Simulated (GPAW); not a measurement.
# GaSb (F-43m) in GPAW: settings compared, part 2 of 2

GPAW 26.7.0. The steps go on from the part before.

### Step 4. Equation of state, revTPSS

run.py

```python
from ase.eos import EquationOfState
from ase.io import Trajectory, read
from ase.units import GPa
from gpaw import GPAW, PW

atoms = read('GaSb.xyz')

traj = Trajectory('eos.traj', 'w')
volumes, energies = [], []
for x in [0.94, 0.96, 0.98, 1.0, 1.02, 1.04, 1.06]:
    a = atoms.copy()
    a.set_cell(atoms.cell * x**(1 / 3), scale_atoms=True)
    calc = GPAW(mode=PW(600),
                xc='MGGA_X_REVTPSS+MGGA_C_REVTPSS',
                kpts={'size': (6, 6, 6), 'gamma': True},
                occupations={'name': 'fermi-dirac', 'width': 0.05},
                nbands=18,
                convergence={'density': 1e-05, 'energy': 1e-05},
                eigensolver='davidson',
                maxiter=150,
                txt=f'eos-{x:.2f}.txt')
    a.calc = calc
    energies.append(a.get_potential_energy(force_consistent=True))
    volumes.append(a.get_volume())
    p = -a.get_stress()[:3].mean() / GPa
    calc.write(f'eos-{x:.2f}.gpw')
    traj.write(a)
    print(f'{x:.2f} {volumes[-1]:10.4f} A^3 {energies[-1]:14.6f} eV {p:9.3f} GPa', flush=True)

v0, e0, B = EquationOfState(volumes, energies, eos='birchmurnaghan').fit()
print(f'V0 = {v0:.4f} A^3, E0 = {e0:.6f} eV, B0 = {B / GPa:.2f} GPa')
```

GaSb.xyz

```xyz
2
Lattice="0.0000000000 3.0590000000 3.0590000000 3.0590000000 0.0000000000 3.0590000000 3.0590000000 3.0590000000 0.0000000000" Properties=species:S:1:pos:R:3 pbc="T T T"
Sb     4.5885000000      4.5885000000      4.5885000000
Ga     0.0000000000      0.0000000000      0.0000000000
```

Potentials or basis: GPAW PAW data sets (gpaw-data 1.2.1), pw.

On the command line:

```console
$ OMP_NUM_THREADS=1 python run.py
```

Output:

```text
__  _  _
 | _ |_)|_||  |
 |__||  | ||/\| - 26.7.0

Input parameters:
  mode=PW(ecut=600.0),
  convergence={'density': 1e-05, 'energy': 1e-05},
  eigensolver=Davidson(niter=2),
  kpts=MonkhorstPack(size=(6, 6, 6), gamma=True),
  maxiter=150,
  nbands=18,
  occupations=Occupations(name='fermi-dirac', width=0.05),
  xc=XC(name='MGGA_X_REVTPSS+MGGA_C_REVTPSS')

Diagonalizing LCAO Hamiltonian
Converting LCAO to pw mode

                     Sb

       Ga

Atoms  # Å, Bohr magnetons
|   | symbol |        x |        y |        z |    initial magnetic moments |
|---|--------|----------|----------|----------|-----------------------------|
| 0 |     Sb | 4.526486 | 4.526486 | 4.526486 | ( 0.0000,  0.0000,  0.0000) |
| 1 |     Ga | 0.000000 | 0.000000 | 0.000000 | ( 0.0000,  0.0000,  0.0000) |

Unit cell  # Å
| periodic |        x |        y |        z |  lengths |    angles |
|----------|----------|----------|----------|----------|-----------|
|      yes | 0.000000 | 3.017657 | 3.017657 | 4.267612 | 60.000000 |
|      yes | 3.017657 | 0.000000 | 3.017657 | 4.267612 | 60.000000 |
|      yes | 3.017657 | 3.017657 | 0.000000 | 4.267612 | 60.000000 |

Number of symmetries: 24
Symmetry operations  # r_c * U_cc + t_c -> r_c
|    | kind |            matrix            |
|----|------|------------------------------|
|  0 |  E   |  1, 0, 0,  0, 1, 0,  0, 0, 1 |
|  1 |  σ   |  1, 0, 0,  0, 0, 1,  0, 1, 0 |
|  2 |  σ   |  1, 0,-1,  0, 1,-1,  0, 0,-1 |
|  3 |  C3  |  1, 0,-1,  0, 0,-1,  0, 1,-1 |
|  4 |  C3  |  1,-1, 0,  0,-1, 1,  0,-1, 0 |
|  5 |  σ   |  1,-1, 0,  0,-1, 0,  0,-1, 1 |
|  6 |  σ   |  0, 1, 0,  1, 0, 0,  0, 0, 1 |
|  7 |  C3  |  0, 1, 0,  0, 0, 1,  1, 0, 0 |
|  8 |  C2  |  0, 1,-1,  1, 0,-1,  0, 0,-1 |
|  9 |  S4  |  0, 1,-1,  0, 0,-1,  1, 0,-1 |
| 10 |  C3  |  0, 0, 1,  1, 0, 0,  0, 1, 0 |
| 11 |  σ   |  0, 0, 1,  0, 1, 0,  1, 0, 0 |
| 12 |  S4  |  0, 0,-1,  1, 0,-1,  0, 1,-1 |
| 13 |  C3  |  0, 0,-1,  0, 1,-1,  1, 0,-1 |
| 14 |  S4  |  0,-1, 1,  1,-1, 0,  0,-1, 0 |
| 15 |  C2  |  0,-1, 1,  0,-1, 0,  1,-1, 0 |
| 16 |  C3  |  0,-1, 0,  1,-1, 0,  0,-1, 1 |
| 17 |  S4  |  0,-1, 0,  0,-1, 1,  1,-1, 0 |
| 18 |  S4  | -1, 1, 0, -1, 0, 1, -1, 0, 0 |
| 19 |  C3  | -1, 1, 0, -1, 0, 0, -1, 0, 1 |
| 20 |  C3  | -1, 0, 1, -1, 1, 0, -1, 0, 0 |
| 21 |  S4  | -1, 0, 1, -1, 0, 0, -1, 1, 0 |
| 22 |  σ   | -1, 0, 0, -1, 1, 0, -1, 0, 1 |
| 23 |  C2  | -1, 0, 0, -1, 0, 1, -1, 1, 0 |

BZ-sampling:
  Number of BZ points: 216
  Number of IBZ points: 16

[... 78 lines left out ...]
    cutoffs:
      filter: 2.06  # [Å]
      core: 4.17  # [Å]
    projectors
    | kind |    occ | energy [eV] | rcut [Å] |
    |------|--------|-------------|----------|
    |   4s |  2.000 |      -8.945 |    1.164 |
    |   4p |  1.000 |      -2.580 |    1.164 |
    |    s |        |      18.266 |    1.164 |
    |    p |        |      24.631 |    1.164 |
    |    d |        |       0.000 |    1.164 |

    Using partial waves for Ga as LCAO basis

Reference energy: -229166.229777  # eV

eigensolver:
  Davidson
  Converge bands: occupied
  niter=2

density mixing:
  MSR1-Mixer
  Pratt-step length: 0.05
  Maximum mixing coefficient: 0.75
  Old densities: 10
  SVD Regularization: 0.005
  Good broyden scale: 1.0
  Trust region scale: 1.0
  Backstep threshold: 4.0
  History deletion threshold: 6.0
  Fourier metric: weight=20.0, sigma=0.015

occupation numbers:
  Fermi-Dirac:
    width: 0.0500  # eV

poisson solver:
  ecut: 4800.0  # eV

xc functional:
  name: MGGA_X_REVTPSS+MGGA_C_REVTPSS with 2 nearest neighbor stencil

convergence criteria:
- Maximum integral of absolute [dens]ity change: 1e-05 electrons / valence electron
- Maximum [total energy] change in last 3 cyles: 1e-05 eV / valence electron
- Maximum integral of absolute [eigenst]ate change: 4e-08 eV^2 / valence electron
maximum number of iterations: 150

SCF iterations
|iter     | |      energy | eigst |  dens |
|---------|-|-------------|-------|-------|
|iter:   1| |   91.830272 | +2.28 |       |
|iter:   2| |   22.098545 | +0.44 | -0.97 |
|iter:   3| |   21.485833 | -0.62 | -1.26 |
|iter:   4| |   21.488239 | -1.91 | -1.30 |
|iter:   5| |   21.479758 | -2.70 | -1.43 |
|iter:   6| |   21.459798 | -2.80 | -1.76 |
|iter:   7| |   21.461423 | -4.09 | -1.94 |
|iter:   8| |   21.464803 | -4.47 | -1.97 |
|iter:   9| |   21.465043 | -5.43 | -2.14 |
|iter:  10| |   21.466470 | -4.89 | -2.18 |
|iter:  11| |   21.466186 | -5.45 | -2.38 |
|iter:  12| |   21.467075 | -4.74 | -2.36 |
|iter:  13| |   21.467063 | -4.80 | -2.80 |
|iter:  14| |   21.467055c| -5.81 | -3.90 |
|iter:  15| |   21.467053c| -6.57 | -4.20 |
|iter:  16| |   21.467053c| -7.43c| -4.79 |
|iter:  17| |   21.467053c| -8.23c| -5.08c|

Converged in 17 steps
Energy contributions relative to reference atoms: (reference = -229166.229777)

Energy contributions:
  Kinetic:           8.090641
  Coulomb:          -6.472330
  Zero:              0.281048
  External:          0.000000
  Xc:               19.567731
  Entropy:          -0.000073
  Spinorbit:         0.000000
  ----------------------------
  Free energy:      21.467017
  Extrapolated:     21.467053

dipole moment: (-10.694003, -10.694003, -10.694003)  # |e|*Ang

Fermi level: 5.519
Eigenvalues  # (at kpt = [0.000, 0.000, 0.000])
| band index |      eig [eV] | occ [0-2] |
|------------|---------------|-----------|
|          0 |       -23.657 |     2.000 |
|          1 |       -23.657 |     2.000 |
|          2 |       -23.657 |     2.000 |
|          3 |       -23.639 |     2.000 |
|          4 |       -23.639 |     2.000 |
|          5 |        -6.616 |     2.000 |
[... 10 lines left out ...]
|         16 |        14.860 |     0.000 |
|         17 |        14.860 |     0.000 |

Gap: 0.571 eV
Transition (v -> c):
  (s=0, k=0, n=8, [0.00, 0.00, 0.00]) -> (s=0, k=0, n=9, [0.00, 0.00, 0.00])
No difference between direct/indirect transitions

Stress tensor  # eV/Ang^3
|         x |         y |         z |
|-----------|-----------|-----------|
| -0.017232 | -0.000000 | -0.000000 |
| -0.000000 | -0.017232 | -0.000000 |
| -0.000000 | -0.000000 | -0.017232 |

# Writing to eos-0.96.gpw (mode='')
```

It took 2.6 min on 1 thread of Intel Xeon 6975P-C (Granite Rapids), shared host; peak memory 0.87 GiB.

Results:

```yaml
Equilibrium_volume: "28.84 Å³/atom (rough: see the caveat)"
Bulk_modulus: 50 GPa (rough)
```

Energy against volume, from the lowest point:
```csv
volume (Å³/atom),energy (meV/atom)
26.907,23.27
27.480,10.92
28.052,3.32
28.625,0.00
29.197,0.42
29.770,4.05
30.342,10.54
```

Caveat: the PAW data sets were made with another functional, which shifts forces and pressure a little. The run has no spin-orbit coupling, so splittings on Sb are missing.
